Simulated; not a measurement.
# ZrO2 (Pca2_1): further runs

Aim: see how the results for ZrO2 move with the level of theory and the settings. Levels: PBE+D3(BJ), PBE, revPBE+D3(BJ). Tasks: relaxation of cell and atoms, single point.

Program: an electronic-structure code. These are calculated values, not measurements. Logs are shortened: lines on timing, memory, paths and dates and some standing lists are left out, and cuts for length are marked.

### 1 The structure

Symmetry: Pca2_1, No. 29, orthorhombic system. The conventional cell has a = 5.260 Å, b = 5.068 Å, c = 5.077 Å, α = 90.00°, β = 90.00°, γ = 90.00°. Around Zr (site symmetry 1) lie 7 O at 2.05 to 2.26 Å. O (site symmetry 1) is surrounded by 4 Zr at 2.11 to 2.26 Å. O (site symmetry 1) has 3 Zr at 2.05 to 2.15 Å as nearest neighbours.

Measurements of this composition are mostly on another form, of space group No. 14.

### 2 Relaxation of cell and atoms, PBE+D3(BJ)

File input.yaml:

```yaml
crystal:
  lattice:
    - [5.26, 0.0, 0.0]
    - [0.0, 5.068, 0.0]
    - [0.0, 0.0, 5.077]
  atoms:
    - { symbol: Zr, position: [0.53, 0.733, 0.25] }
    - { symbol: Zr, position: [0.47, 0.267, 0.75] }
    - { symbol: Zr, position: [0.03, 0.267, 0.25] }
    - { symbol: Zr, position: [0.97, 0.733, 0.75] }
    - { symbol: O, position: [0.729, 0.463, 0.5] }
    - { symbol: O, position: [0.271, 0.537, 0.0] }
    - { symbol: O, position: [0.229, 0.537, 0.5] }
    - { symbol: O, position: [0.771, 0.463, 0.0] }
    - { symbol: O, position: [0.861, 0.932, 0.394] }
    - { symbol: O, position: [0.139, 0.068, 0.894] }
    - { symbol: O, position: [0.361, 0.068, 0.394] }
    - { symbol: O, position: [0.639, 0.932, 0.894] }
hamiltonian:
  xc: pbe
  pseudopotentials: { kind: paw }
  dispersion: d3bj
kpoints:
  mp_grid: { grid: [5, 5, 5] }
scf:
  occupations: { method: fermi_dirac, width: 0.05 }
output:
  forces: true
  stress: true
  eigenvalues: true
relax:
  f_tol: 0.01
  max_steps: 40
  cell: { stress_tol: 0.05 }
```

Potentials or basis: built-in PAW.

Run with:

```console
$ dft run input.yaml --threads 4 --pin off --max-ram 11264MiB --backend cpu --events-out ev --progress --plain --runs-dir out
```

Log:

```text
Warning: RAYON_NUM_THREADS=4 ignored (pool sized by the plan → 4); use --threads N
Engine: dft, aarch64-unknown-linux-gnu
Pseudopotentials: kind: paw
Pseudopotential: Zr, paw, valence charge 12, recommended cutoff 420 eV (normal), Zr.paw
Pseudopotential: O, paw, valence charge 6, recommended cutoff 420 eV (normal), O.paw
Functional definition: PBE
  parameter kappa = 0.804
  parameter beta = 0.06672455060314922
  exchange = pbe_x(kappa = kappa, mu = beta*pi^2/3)
  correlation = pbe_c(beta = beta)
Crystal: 12 atoms, lattice volume = 135.341 Å³
Basis set: ecut = 420 eV, 2629 PW (Γ), exchange–correlation on 72×72×72 points (8 copies of the dense FFT grid, shifted against one another)
Bands: 60, of which v1, the nominal top of the filled ones, is band 48 counted from 1 (47 counted from 0)
Symmetry: 4 space group operations
Space group: Pca21 (ITA 29), of the structure as read, at distance tolerance 5.1e-5 Å
k-points: 27 of 125 (time reversal used)
Non-local potential: Zr, projectors of the file, l = 0: 3, l = 1: 2, l = 2: 2, l = 3: 2
Non-local potential: O, projectors of the file, l = 0: 2, l = 1: 2, l = 2: 1
PAW form: soft (Blöchl's): semilocal exchange-correlation on the pseudo side does not see the compensation charge
PAW one-centre angular grid: Zr, 590 points (default); XC on 64 Gauss nodes
PAW one-centre angular grid: O, 110 points (default); XC on 64 Gauss nodes
Initial density: superposition of atomic densities (neutral atoms: chi_scale 0, normalization atom), corrected by the library's trained network
Initial wavefunctions: pseudopotential atomic-orbital guess
Functional: x = pbe(κ = 0.804, μ = 0.2195149727645171), c = pbe(β = 0.06672455060314922)
SCF iter   1: F=—  HF=-21298.892396 eV  |F-HF|=—  |Δ(HF+E_count)|=         —  Δρ=4.31e-3  dr2=2.10e-2  ethr=1.77e-3  ⟨swp⟩=5.1  Hψ=6207  notcnv=0  defer=2
preconditioner: auto → Resta (q_TF=auto, 2.577 Å⁻¹)  ε∞=4.2  [insulator: Δε(μ)=3.936 eV  Ē_g=16.701 eV  σ=0.050 eV  W_gap=1.00  n_scr=32 (ndim 8)  ℏωp=29.9 eV  f_vac=0.004  D(μ)=0.00/eV (n_scr^D=0)  ε∞_Penn≈4.2]
SCF iter   2: F=—  HF=-21298.889372 eV  |F-HF|=—  |Δ(HF+E_count)|=   3.02e-3  Δρ=2.24e-3  dr2=2.50e-3  ethr=2.19e-5  ⟨swp⟩=2.0  Hψ=3081  notcnv=0  defer=13
SCF iter   3: F=—  HF=-21298.889608 eV  |F-HF|=—  |Δ(HF+E_count)|=   2.36e-4  Δρ=1.07e-3  dr2=7.92e-4  ethr=2.60e-6  ⟨swp⟩=2.0  Hψ=2166  notcnv=0  defer=13
SCF iter   4: F=—  HF=-21298.889859 eV  |F-HF|=—  |Δ(HF+E_count)|=   2.52e-4  Δρ=4.80e-4  dr2=1.60e-4  ethr=8.25e-7  ⟨swp⟩=2.1  Hψ=2531  notcnv=0  defer=13
SCF iter   5: F=—  HF=-21298.889909 eV  |F-HF|=—  |Δ(HF+E_count)|=   4.94e-5  Δρ=1.04e-4  dr2=8.68e-6  ethr=1.66e-7  ⟨swp⟩=2.0  Hψ=2133  notcnv=0  defer=13
SCF iter   6: F=—  HF=-21298.889777 eV  |F-HF|=—  |Δ(HF+E_count)|=   1.32e-4  Δρ=2.10e-5  dr2=4.57e-7  ethr=9.04e-9  ⟨swp⟩=2.4  Hψ=2507  notcnv=0  defer=13
SCF iter   7: F=-21298.889777 eV  HF=-21298.889777 eV  |F-HF|=1.32e-8  |Δ(HF+E_count)|=   4.74e-9  Δρ=3.80e-6  dr2=9.44e-9  ethr=1.04e-10  ⟨swp⟩=9.7  Hψ=6835  notcnv=0
SCF 1 converged in 7 iterations: F = -21298.889777 eV  dr2 = 9.44e-9
relax step   1: F+E_penalty+E_count = -21298.88977697 eV  Δ(F+E_penalty+E_count) = +0.000e0 eV  max|allowed force component| = 1.930e-1 eV/Å  Δτ_max = 0.0000 Å  P = +2.370 GPa  Ω = 135.341 Å³  (7 SCF iters, dr2 threshold 1.00e-7 eV, accepted)
Crystal: 12 atoms, lattice volume = 136.936 Å³
Basis set: ecut = 420 eV, 2641 PW (Γ), exchange–correlation on 72×72×72 points (8 copies of the dense FFT grid, shifted against one another)
Initial density: handed on by an earlier stage of this run
Initial wavefunctions: those handed on with the density
iter 1 solved again at ethr=8.18e-6 eV; its pass at ethr=3.10e-3 eV (dr2=7.85e-3 eV) is discarded
SCF iter   1: F=—  HF=-21298.906141 eV  |F-HF|=—  |Δ(HF+E_count)|=         —  Δρ=3.01e-3  dr2=7.90e-3  ethr=8.18e-6  ⟨swp⟩=1.1  Hψ=7409  notcnv=0
preconditioner: auto → Resta (q_TF=auto, 2.571 Å⁻¹)  ε∞=4.2  [insulator: Δε(μ)=3.869 eV  Ē_g=16.624 eV  σ=0.050 eV  W_gap=1.00  n_scr=32 (ndim 8)  ℏωp=29.8 eV  f_vac=0.004  D(μ)=0.00/eV (n_scr^D=0)  ε∞_Penn≈4.2]
[... 76 lines left out ...]
relax step   9: F+E_penalty+E_count = -21298.91708808 eV  Δ(F+E_penalty+E_count) = -1.894e-4 eV  max|allowed force component| = 5.404e-4 eV/Å  Δτ_max = 0.0000 Å  P = +0.001 GPa  Ω = 136.523 Å³  stress off target by 4.55e-3 GPa  SCF on the basis re-selected at this cell (its energy is not comparable with the rows above)  (5 SCF iters)
basis re-selected at this cell: Δ(F+E_penalty+E_count) = -1.894e-4 eV, ΔP = +0.002 GPa vs the last step (what re-selecting the basis moved, of the pressure what is left beyond the Pulay correction that the steps carried, after the strain that the cell walked since its last selection, with what the two solves' SCF thresholds leave and, on support functions, any second-order correction that the steps lacked; it is no measure of the basis error at this ecutwfc). This SCF's stress stands 4.55e-3 GPa from its target on what of the cell is left free (relax.cell.stress_tol is 5.00e-2 GPa) and its largest allowed force component is 5.40e-4 eV/Å (relax.f_tol is 1.00e-2 eV/Å): within both
SCF converged after 5 iterations
Free energy (F): -21298.917088 eV
Harris-Foulkes:  -21298.917088 eV  (|F-HF|=1.46e-11)
Internal energy: -21298.917088 eV  (E = F + TS)
E sigma→0 (E₀):  -21298.917088 eV
Fermi energy:    13.018614 eV
--- Per-component energies (eV) ---
  E_band       = -308.761839
  E_kinetic    = 2749.968940
  E_local      = -4751.469685  (includes V_loc(G=0)·N_el)
  E_nonlocal   = 685.838470
  E_hartree    = 1568.806658
  E_xc         = -1247.190586
  E_vxc        = -1530.358154  (∫ρ·V_xc dr)
  E_paw        = -13075.836368  (= ΣΔE_a)
  E_vpaw       = -600.374683  (= ΣTr[D̂ρ^β])
  E_aug_tail   = 0.019881  (compensation charges beyond the density's cutoff)
  E_ewald      = -7225.953632
  E_disp       = -3.100766  (pairwise vdW)
  E_smearing   = -0.000000  (= −TS)
  E_closure    = -0.000000  (closes the sum)
  Σ components = -21298.917088   (vs F -21298.917088, Δ=0.00e0)
--- Forces (eV/Å), atoms counted from 1 ---
  atom   1  Zr     0.00003567    -0.00030953    -0.00025569
  atom   2  Zr    -0.00003567     0.00030953    -0.00025569
  atom   3  Zr     0.00003567     0.00030953    -0.00025569
  atom   4  Zr    -0.00003567    -0.00030953    -0.00025569
  atom   5  O     -0.00010070    -0.00054043    -0.00003552
  atom   6  O      0.00010070     0.00054043    -0.00003552
  atom   7  O     -0.00010070     0.00054043    -0.00003552
  atom   8  O      0.00010070    -0.00054043    -0.00003552
  atom   9  O      0.00011476    -0.00006316     0.00029142
  atom  10  O     -0.00011476     0.00006316     0.00029142
  atom  11  O      0.00011476     0.00006316     0.00029142
  atom  12  O     -0.00011476    -0.00006316     0.00029142
  max |Σ_I F_I| component: 8.41e-7 eV/Å
--- Stress (GPa, compression-positive) ---
        0.004550       0.000000       0.000000
        0.000000      -0.001248       0.000000
        0.000000       0.000000      -0.000642
  P = ⅓ Tr σ = 0.0009 GPa (0.009 kbar)
--- Band table (eV; the first three rows and the last of 27) ---
  k-point 0: bands = ["-36.4967", "-36.4376", "-36.4361", "-36.4326", "-15.0820", "-15.0805", "-15.0588", "-14.6694", "-14.5889", "-14.5645", "-14.5612", "-14.5265", "-14.5082", "-14.3901", "-14.3676", "-14.3583", "-6.5816", "-5.4955", "-5.3312", "-5.3147", "-4.6210", "-4.6174", "-4.5492", "-4.3542", "5.9769", "6.1039", "6.2014", "6.5734", "6.7800", "6.8150", "8.1392", "8.1796", "8.2366", "8.3511", "8.7060", "8.8379", "9.0917", "9.1702", "9.2620", "9.6031", "9.6481", "9.9485", "10.0800", "10.1955", "10.3557", "10.8646", "10.9955", "11.1114", "15.5211", "15.5455", "15.7341", "16.0367", "16.0735", "16.3810", "16.5185", "16.8355", "17.0199", "17.3603", "17.5033", "17.5626"]
  k-point 1: bands = ["-36.4906", "-36.4388", "-36.4374", "-36.4362", "-15.0387", "-15.0287", "-15.0278", "-14.7149", "-14.6074", "-14.5788", "-14.5756", "-14.5272", "-14.4836", "-14.4188", "-14.4058", "-14.3825", "-6.4112", "-5.4716", "-5.3393", "-5.2917", "-4.7360", "-4.6122", "-4.5560", "-4.4247", "6.1066", "6.1513", "6.3873", "6.6640", "6.8644", "7.1801", "7.8843", "7.9438", "8.1672", "8.3218", "8.4821", "8.9077", "8.9845", "9.0564", "9.1275", "9.6394", "9.7664", "9.8467", "10.0753", "10.2439", "10.2672", "10.8102", "10.9374", "11.0147", "15.3069", "15.5522", "15.7165", "15.9691", "16.2125", "16.4625", "16.5165", "16.5760", "17.2258", "17.5927", "17.6199", "17.6210"]
  k-point 2: bands = ["-36.4746", "-36.4548", "-36.4370", "-36.4366", "-14.9452", "-14.9296", "-14.9013", "-14.8284", "-14.7092", "-14.6341", "-14.5578", "-14.5572", "-14.4686", "-14.4525", "-14.4424", "-14.4175", "-5.9751", "-5.4816", "-5.4173", "-5.3670", "-4.7935", "-4.6064", "-4.5932", "-4.5729", "6.2145", "6.4389", "6.9184", "6.9904", "7.3040", "7.4225", "7.4917", "7.5105", "7.6861", "8.3488", "8.4042", "8.5612", "8.8599", "9.1157", "9.1856", "9.2263", "9.2643", "9.6903", "10.1974", "10.2871", "10.6496", "10.7963", "10.8530", "10.8771", "15.1165", "15.3221", "15.6185", "15.7706", "16.4798", "16.5443", "16.5540", "16.6000", "17.5299", "17.6242", "17.6866", "17.6881"]
  k-point 26: bands = ["-36.4576", "-36.4519", "-36.4477", "-36.4455", "-15.0556", "-15.0375", "-15.0173", "-14.9861", "-14.5406", "-14.5141", "-14.4862", "-14.4708", "-14.4490", "-14.4344", "-14.4184", "-14.4086", "-5.7747", "-5.6635", "-5.5970", "-5.5681", "-4.6259", "-4.5656", "-4.5534", "-4.4759", "6.8029", "6.9985", "7.0535", "7.0955", "7.2215", "7.2655", "7.3832", "7.5308", "8.1832", "8.4080", "8.5610", "8.6115", "8.8856", "8.9957", "9.1388", "9.3872", "9.5393", "9.6457", "9.6754", "9.8628", "10.1309", "10.3349", "10.3869", "10.5447", "15.0491", "15.3078", "15.3159", "15.5522", "16.0429", "16.1988", "16.3103", "16.5050", "16.9296", "17.2122", "17.3046", "17.6165"]
--- Relaxed structure (7 steps of the walk, 7 accepted, 2 SCFs on fresh bases) ---
  F+E_penalty+E_count = -21298.91708808 eV   max|allowed force component| = 5.404e-4 eV/Å   (the final SCF, on the basis selected at the relaxed cell)
  cell:  # Å, volume = 136.5234 Å³
    - [5.285544638782142, 0.0, 0.0]
    - [0.0, 5.06984965696988, 0.0]
    - [0.0, 0.0, 5.094741190076885]
  atoms:
    - { symbol: Zr, position: [0.5310803508974256, 0.7331829802073643, 0.25248115563381796] }
    - { symbol: Zr, position: [0.46891964910257433, 0.26681701979263583, 0.7524811556338181] }
    - { symbol: Zr, position: [0.03108035089742555, 0.26681701979263583, 0.25248115563381796] }
    - { symbol: Zr, position: [0.9689196491025742, 0.7331829802073643, 0.7524811556338181] }
    - { symbol: O, position: [0.7307991107122935, 0.46198370664100713, 0.5003237805130337] }
    - { symbol: O, position: [0.26920088928770625, 0.5380162933589929, 0.0003237805130338088] }
    - { symbol: O, position: [0.23079911071229367, 0.5380162933589929, 0.5003237805130337] }
    - { symbol: O, position: [0.7692008892877059, 0.46198370664100713, 0.0003237805130338088] }
    - { symbol: O, position: [0.8672835957633084, 0.9305988446843049, 0.3911950638531482] }
    - { symbol: O, position: [0.1327164042366916, 0.06940115531569545, 0.8911950638531481] }
    - { symbol: O, position: [0.3672835957633083, 0.06940115531569545, 0.3911950638531482] }
    - { symbol: O, position: [0.6327164042366915, 0.9305988446843049, 0.8911950638531481] }
```

Wall time 62 s (4 threads of Arm Neoverse V1, shared host); peak memory 0.56 GiB.

What came out:

```yaml
Free_energy: -21298.9171 eV
Relaxed_volume: 11.38 Å³/atom
Relaxed_cell: a = 5.286 Å, b = 5.070 Å, c = 5.095 Å, α = 90.00°, β = 90.00°, γ = 90.00°
Space_group_after_relaxing_to_0.05_Å: Pca2_1 (No. 29)
Energy_gained_by_relaxing: 2.3 meV/atom
Ionic_steps: 9
Pressure_after_relaxing: 0.0 GPa
Band_gap_on_the_k_mesh: 3.90 eV, indirect (least direct gap 4.06 eV)
```

The path:
| step | energy change (eV) | largest force (eV/Å) | volume (Å³) |
| --- | --- | --- | --- |
| 1 | 0.0000 | 0.2383 | 135.34 |
| 2 | -0.0147 | 0.1013 | 136.94 |
| 3 | -0.0186 | 0.0707 | 136.78 |
| 4 | -0.0202 | 0.0981 | 136.50 |
| 5 | -0.0223 | 0.0213 | 136.41 |
| 6 | -0.0222 | 0.0021 | 136.47 |
| 7 | -0.0273 | 0.0022 | 136.47 |
| 8 | -0.0271 | 0.0006 | 136.52 |
| 9 | -0.0273 | 0.0006 | 136.52 |

Final structure:
```
CELL_PARAMETERS angstrom
5.28554 0.00000 0.00000
0.00000 5.06985 0.00000
0.00000 0.00000 5.09474
ATOMIC_POSITIONS crystal
Zr 0.53108 0.73318 0.25248
Zr 0.46892 0.26682 0.75248
Zr 0.03108 0.26682 0.25248
Zr 0.96892 0.73318 0.75248
O 0.73080 0.46198 0.50032
O 0.26920 0.53802 0.00032
O 0.23080 0.53802 0.50032
O 0.76920 0.46198 0.00032
O 0.86728 0.93060 0.39120
O 0.13272 0.06940 0.89120
O 0.36728 0.06940 0.39120
O 0.63272 0.93060 0.89120
```

Levels at points of the mesh, in eV from the valence-band top:
```
           k point  band 45  band 46  band 47  band 48  band 49  band 50  band 51  band 52
(0.00, 0.00, 0.00)    -0.76    -0.25    -0.12     0.00     4.41     4.43     4.62     4.93
```

Caveat: odd divisions of the mesh miss points on the zone boundary, where band edges often lie, so the gap on the mesh can be too wide; the plane-wave basis is chosen anew once the cell has moved, so the energies of steps on either side of that aren't comparable; the pressure holds a Pulay correction of +0.7 GPa for the finite cutoff. A hybrid or GW would open this gap; PBE tends to underestimate it.

(Part 1 of 2 ends here.)
